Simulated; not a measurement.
# AgI: response to strain, part 2 of 2

Aim: deform AgI (zz strain of +3 %) and compute stress, forces and field gradients with LAPW, PAW and all-electron datasets made for the crystal.

DFT LDA; a database cell (COD). «Crystal datasets» are all-electron PAW datasets made for this crystal.

**5. All-electron PAW on datasets made for the crystal**

input.yaml

```yaml
crystal:
  lattice:
    - [4.5800015808, 0.0, 0.0]
    - [-2.2900007904, 3.9663977183, 0.0]
    - [0.0, 0.0, 7.7353]
  atoms:
    - { symbol: Ag, position: [0.3333333333, 0.6666666667, 0.0] }
    - { symbol: Ag, position: [0.6666666667, 0.3333333333, 0.5] }
    - { symbol: I, position: [0.3333333333, 0.6666666667, 0.375] }
    - { symbol: I, position: [0.6666666667, 0.3333333333, 0.875] }
kpoints:
  mp_grid: { grid: [8, 8, 4] }
scf:
  occupations: { method: fermi_dirac, width: 0.01 }
hamiltonian:
  xc: lda
  pseudopotentials: { kind: all_electron, datasets: crystal }
output:
  forces: true
  stress: true
  eigenvalues: true
  efg: { contact_densities: true }
```

Started as:

```
dft run input.yaml --threads 1 --pin off --max-ram 6144MiB --backend cpu --events-out ev --progress --plain --runs-dir out
```

Standard output:

```text
hamiltonian.pseudopotentials.datasets: crystal makes datasets for this crystal and solves the spheres of its atoms anew in each pass: cutoff 240.0 eV, the density's 960.0 eV; for an error of 0.50 meV an atom under PBE, 2.0 meV for the cell; an energy difference from a run of another recipe may be off by several times the error for the cell, under r2SCAN by more, where some 0.1 meV an atom stays at smaller errors; Ag in spheres of 1.376 Å, 11 of its electrons in bands, 8 on its site; I in spheres of 1.376 Å, 7 of its electrons in bands, 10 on its site; only band paths and densities of states list, in semicore columns, the levels of the semicore shells that are solved separately: 4s of Ag, 4p of Ag, 4d of I
Ag, I: output.efg is read without spin–orbit coupling, which moves field gradients at and beside such atoms by some per cent and up to a factor of two; PAW files take it under magnetization.noncollinear and magnetization.spin_orbit
Engine: dft
Pseudopotentials: kind: all_electron
Pseudopotential: Ag, paw, valence charge 19, recommended cutoff 240 eV (normal), Koelling and Harmon's equation, gaussian nucleus
Pseudopotential: I, paw, valence charge 17, recommended cutoff 240 eV (normal), Koelling and Harmon's equation, gaussian nucleus
Functional definition: SPW92
  exchange = slater_x
  correlation = pw_c
Crystal: 4 atoms, lattice volume = 140.520 Å³
Basis set: ecut = 240 eV, 1153 PW (Γ)
Bands: 22, of which v1, the nominal top of the filled ones, is band 18 counted from 1 (17 counted from 0)
Symmetry: 12 space group operations
Space group: P63mc (ITA 186), of the structure as read, at distance tolerance 5.2e-5 Å
k-points: 30 of 256 (time reversal used)
Non-local potential: Ag, projectors of the file, l = 0: 1, l = 1: 1, l = 2: 2
Non-local potential: I, projectors of the file, l = 0: 1, l = 1: 1
PAW form: soft (Blöchl's): semilocal exchange-correlation on the pseudo side does not see the compensation charge
PAW one-centre angular grid: Ag, 590 points (default); XC on its mesh's 1875 points in the sphere
PAW one-centre angular grid: I, 110 points (default); XC on its mesh's 1859 points in the sphere
Initial density: superposition of atomic densities (neutral atoms: chi_scale 0, normalization atom)
Initial wavefunctions: pseudopotential atomic-orbital guess
Functional: x = slater, c = lda
iter 1 solved again at ethr=3.43e-3 eV; its pass at ethr=1.00e-1 eV (dr2=1.23e0 eV) is discarded
SCF iter   1: F=—  HF=-676018.878642 eV  |F-HF|=—  |Δ(HF+E_count)|=         —  Δρ=2.35e-2  dr2=1.03e0  ethr=3.43e-3  ⟨swp⟩=4.9  Hψ=3650  notcnv=0
preconditioner: auto → Resta (q_TF=auto, 2.174 Å⁻¹)  ε∞=6.9  [insulator: Δε(μ)=0.862 eV  Ē_g=7.762 eV  σ=0.010 eV  W_gap=1.00  n_scr=22 (ndim 8)  ℏωp=18.8 eV  f_vac=0.049  D(μ)=0.00/eV (n_scr^D=0)  ε∞_Penn≈6.9]
SCF iter   2: F=—  HF=-676018.613765 eV  |F-HF|=—  |Δ(HF+E_count)|=   2.65e-1  Δρ=7.57e-3  dr2=1.05e-1  ethr=2.86e-3  ⟨swp⟩=3.0  Hψ=1456  notcnv=0
SCF iter   3: F=—  HF=-676018.551163 eV  |F-HF|=—  |Δ(HF+E_count)|=   6.26e-2  Δρ=3.27e-3  dr2=1.81e-2  ethr=2.91e-4  ⟨swp⟩=3.5  Hψ=1811  notcnv=0  defer=10
SCF iter   4: F=—  HF=-676018.550209 eV  |F-HF|=—  |Δ(HF+E_count)|=   9.54e-4  Δρ=1.97e-3  dr2=4.70e-3  ethr=5.03e-5  ⟨swp⟩=3.8  Hψ=1936  notcnv=0  defer=6
SCF iter   5: F=—  HF=-676018.551064 eV  |F-HF|=—  |Δ(HF+E_count)|=   8.55e-4  Δρ=9.60e-4  dr2=1.27e-3  ethr=1.31e-5  ⟨swp⟩=2.5  Hψ=1335  notcnv=0  defer=5
iter 6 solved again at ethr=1.84e-7 eV; its pass at ethr=3.53e-6 eV (dr2=6.61e-5 eV) is discarded
SCF iter   6: F=—  HF=-676018.550892 eV  |F-HF|=—  |Δ(HF+E_count)|=   1.72e-4  Δρ=2.12e-4  dr2=6.54e-5  ethr=1.84e-7  ⟨swp⟩=3.0  Hψ=3017  notcnv=0  defer=1
SCF iter   7: F=—  HF=-676018.550940 eV  |F-HF|=—  |Δ(HF+E_count)|=   4.84e-5  Δρ=1.16e-4  dr2=1.98e-5  ethr=1.82e-7  ⟨swp⟩=2.1  Hψ=1205  notcnv=0  defer=1
SCF iter   8: F=—  HF=-676018.550943 eV  |F-HF|=—  |Δ(HF+E_count)|=   2.89e-6  Δρ=3.17e-5  dr2=1.57e-6  ethr=5.49e-8  ⟨swp⟩=3.0  Hψ=1658  notcnv=0  defer=1
SCF iter   9: F=—  HF=-676018.550944 eV  |F-HF|=—  |Δ(HF+E_count)|=   7.74e-7  Δρ=8.78e-6  dr2=1.72e-7  ethr=4.36e-9  ⟨swp⟩=2.1  Hψ=1209  notcnv=0  defer=1
SCF iter  10: F=-676018.550944 eV  HF=-676018.550944 eV  |F-HF|=4.66e-10  |Δ(HF+E_count)|=   3.77e-8  Δρ=1.89e-6  dr2=6.79e-9  ethr=4.77e-10  ⟨swp⟩=3.0  Hψ=1373  notcnv=0  defer=1
SCF 1 converged in 10 iterations: F = -676018.550945 eV  dr2 = 6.79e-9
  Residual-converged pass: ⟨swp⟩=3.8  Hψ=1743  notcnv=0  max |occ|·‖R‖ = 6.6e-6 eV (tolerance 6.7e-6 eV)  dr2=6.96e-9  dr2_onsite=3.12e-9  max |Δocc| = 0.0e0
SCF converged after 10 iterations
Free energy (F): -676018.550945 eV
Harris-Foulkes:  -676018.550945 eV  (|F-HF|=4.66e-10)
Internal energy: -676018.550945 eV  (E = F + TS)
E sigma→0 (E₀):  -676018.550945 eV
Past the cutoff: the bands carry plane waves up to 1.75 times it, of which those up to 1.5 times it add -0.000342 eV an atom, each by itself; the spheres take 0.000535 eV an atom off the energy for waves past 1.75 times it
By the cutoff:   a pressure is off by up to 0.007 GPa (1.2 times the spheres' own share and the shells' term, over an atom's volume, and 0.004 GPa: a bound that held against runs at twice the plane waves)
Past the cutoffs: a stress includes 0.0008 GPa for waves and charges beyond them, in addition to the slope of what the spheres take
In the spheres:  the bands' charges fall short by 1.1e-6 e at most (sound up to 1e-3), those of shells solved beside the bands by 1.8e-7 e (sound up to 5e-4)
Fermi energy:    7.943756 eV
--- Per-component energies (eV) ---
  The terms above E_closure are by the made datasets' own strengths, without shells solved beside the bands.
--- Forces (eV/Å), atoms counted from 1 ---
  atom   1  Ag    -0.00000000     0.00000000     0.07341650
  atom   2  Ag     0.00000000    -0.00000000     0.07341650
  atom   3  I     -0.00000000    -0.00000000    -0.07341390
  atom   4  I     -0.00000000     0.00000000    -0.07341390
  max |Σ_I F_I| component: 5.19e-6 eV/Å
--- Stress (GPa, compression-positive) ---
       -2.517459       0.000000      -0.000000
        0.000000      -2.517459       0.000000
       -0.000000       0.000000      -3.848975
  P = ⅓ Tr σ = -2.9613 GPa (-29.613 kbar)
  It holds what live shells' own plane waves past their cutoff add
--- PAW observables at the nuclei: V_zz in 10²¹ V/m², potentials from the cell's mean, atoms counted from 1 ---
  atom   1  Ag V_zz =    +1.253987   η = 0.0000   by run symmetry: allowed
            electrostatic potential = -7469.174019 V   contact ρ = 944493.406525 e/Å³
  atom   2  Ag V_zz =    +1.253987   η = 0.0000   by run symmetry: allowed
            electrostatic potential = -7469.174019 V   contact ρ = 944493.406525 e/Å³
  atom   3  I  V_zz =    +0.864219   η = 0.0000   by run symmetry: allowed
            electrostatic potential = -8882.596956 V   contact ρ = 1597425.071378 e/Å³
  atom   4  I  V_zz =    +0.864219   η = 0.0000   by run symmetry: allowed
            electrostatic potential = -8882.596956 V   contact ρ = 1597425.071378 e/Å³
--- Band table (eV; the first three rows and the last of 30) ---
  k-point 0: bands = ["-5.3939", "-5.1457", "3.2821", "3.2821", "3.3237", "3.3540", "3.4027", "3.4027", "4.3452", "4.3452", "4.4291", "4.4291", "4.5259", "6.7881", "6.7881", "7.2544", "7.4171", "7.4171", "8.4635", "9.9324"]
  k-point 1: bands = ["-5.3589", "-5.1834", "3.2868", "3.2916", "3.2964", "3.2964", "3.3812", "3.3812", "4.3600", "4.3600", "4.4197", "4.4197", "4.8688", "6.5883", "6.8756", "6.8756", "7.3198", "7.3198", "9.1391", "9.9521"]
  k-point 2: bands = ["-5.2726", "-5.2726", "3.2489", "3.2489", "3.3353", "3.3353", "3.3353", "3.3353", "4.3925", "4.3925", "4.3925", "4.3925", "5.6480", "5.6480", "7.0928", "7.0928", "7.0928", "7.0928", "9.8271", "9.8271"]
  k-point 29: bands = ["-5.0497", "-5.0497", "3.2654", "3.2654", "3.4571", "3.4571", "3.7058", "3.7058", "4.3394", "4.3394", "4.5410", "4.5410", "4.6683", "4.6683", "5.5892", "5.5892", "6.2190", "6.2190", "10.9981", "10.9981"]
```

It took 22 s on 1 thread of Arm Neoverse V1, shared host; peak memory 0.66 GiB.

In short: pressure -2.96 GPa; gap on the k mesh 1.05 eV; largest force 0.073 eV/Å; Vzz Ag1 1.25 (η = 0.00), I3 0.86 (η = 0.00) (10²¹ V/m²).

**6. Stress and forces compared**

Stress (GPa, compression positive):

```
          method     xx     yy     zz    yz    xz    xy
            LAPW  -2.52  -2.52  -3.85  0.00  0.00  0.00
             PAW  -2.52  -2.52  -3.85  0.00  0.00  0.00
crystal datasets  -2.52  -2.52  -3.85  0.00  0.00  0.00
```

Forces (eV/Å):

```
atom  LAPW x  LAPW y  LAPW z  PAW x  PAW y   PAW z  crystal datasets x  crystal datasets y  crystal datasets z
 Ag1   0.000   0.000   0.073  0.000  0.000   0.073               0.000               0.000               0.073
 Ag2   0.000   0.000   0.073  0.000  0.000   0.073               0.000               0.000               0.073
  I3   0.000   0.000  -0.073  0.000  0.000  -0.073               0.000               0.000              -0.073
  I4   0.000   0.000  -0.073  0.000  0.000  -0.073               0.000               0.000              -0.073
```

| method | pressure (GPa) | gap on the k mesh (eV) | largest force (eV/Å) | Vzz Ag1 (10²¹ V/m²) | Vzz I3 (10²¹ V/m²) | SCF cycles, all passes |
| --- | --- | --- | --- | --- | --- | --- |
| LAPW | -2.96 | 1.05 | 0.073 | – | – | 9 |
| PAW | -2.97 | 1.05 | 0.073 | 1.24 | 0.87 | 7 |
| crystal datasets | -2.96 | 1.05 | 0.073 | 1.25 | 0.86 | 10 |

**7. Summary of results**

This closing draws on all 2 parts.

| quantity | value |
| --- | --- |
| pressure | LAPW -2.96, PAW -2.97, crystal datasets -2.96 GPa |
| largest shear or deviatoric stress (LAPW) | 0.89 GPa |

The largest part of the stress beyond the pressure is 0.89 GPa in size, in the zz component; the atoms are carried along and not relaxed. No run of the undeformed cell stands beside it, so the pressure holds what the given cell had before the change. PAW: stress within 0.01 GPa of LAPW, forces within 1 meV/Å. Crystal datasets: stress within 0.01 GPa of LAPW, forces within 1 meV/Å. Spin-orbit coupling is left out, though the cell holds I; in elements this heavy it can shift bands and gaps by tenths of an eV.

The gaps are Kohn-Sham values of a semilocal functional, not quasiparticle or optical gaps. Such gaps usually fall short of the measured ones; spin-orbit coupling, left out here, narrows gaps with I, so the two errors partly cancel.
